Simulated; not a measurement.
Runs of the program on Ag. Symmetry: P6_3/mmc, No. 194, hexagonal system. The conventional cell has a = 2.886 Å, b = 2.886 Å, c = 10.000 Å, α = 90.00°, β = 90.00°, γ = 120.00°. Around Ag (site symmetry -3m) lie 12 Ag at 2.89 to 3.00 Å. Ag (site symmetry -6m2) has 12 Ag at 2.89 to 3.00 Å as nearest neighbours. This isn't the form of Ag at room conditions, which is fcc.

```csv
task,level,cutoff (eV),basis error allowed,pressure (GPa)
single point,PBEsol,241,0.001 eV/atom,-7.2
band structure,PBEsol,223,0.002 eV/atom,-7.2
band structure,r2SCAN,223,0.002 eV/atom,(a)
band structure,LDA,223,0.002 eV/atom,-11.4
```

Alike in all rows: potentials or basis all-electron LAPW, scalar-relativistic; no spin polarisation; cell as given; k mesh 11 × 11 × 3; smearing fermi-dirac 0.05 eV.

Task: Estimate the missing entries.

Result: (a) -3.4.

Not every run made on this cell is shown here.

Time and hardware: 4 timed runs behind this (inputs of 4 atoms) needed 13 to 27 s of wall time each, on 2 threads of Arm Neoverse V2 or Intel Xeon Platinum 8259CL (Skylake/Cascade Lake). The hosts were shared, so the times are rough. The program was a development build.
